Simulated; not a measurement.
**CuO (Tenorite): the effect of functional**

The system is CuO (Tenorite).

```
CELL_PARAMETERS angstrom
2.29679 -1.67842 0.00000
2.29679 1.67842 0.00000
-0.84299 0.00000 4.95615
ATOMIC_POSITIONS crystal
Cu 0.49680 0.00320 0.50000
Cu 0.00320 0.49680 0.00000
O 0.40560 0.57140 0.75370
O 0.57140 0.40560 0.25370
```

The cell isn't the ideal one: volume scaled by 0.94.

Alike in all runs:

```yaml
Program: an electronic-structure code
Task: single point
Potentials_or_basis: built-in PAW
k_mesh: 10 × 10 × 5
Occupations: fermi-dirac, width 0.05 eV
Spin: no spin polarisation
```

Problem. One run gave: pressure 2.0 GPa; largest force 0.86 eV/Å. Which functional did it use?
A. LDA
B. PBEsol
C. r2SCAN

Solution. A.

```tsv
functional	cutoff	pressure (GPa)	largest force (eV/Å)
LDA	420 eV (not typed: the program's choice for these potentials)	2.0	0.86
PBEsol	420 eV (not typed: the program's choice for these potentials)	9.7	0.91
r2SCAN	500 eV (not typed: the program's choice for these potentials)	11.5	0.94
```

Caveats: the run has no spin polarisation; the PAW data sets come from PBE, with cores solved anew for the run's functional, which leaves a small shift of forces and pressure.

Wall times with 4 atoms in the input: LDA single point, 13 s; PBEsol single point, 13 s; r2SCAN single point, 26 s. They ran on 2 threads of Intel Xeon at 2.5 GHz (Skylake/Cascade Lake). This isn't a like-for-like benchmark. The hosts were shared, so the times are rough. The program was a development build.
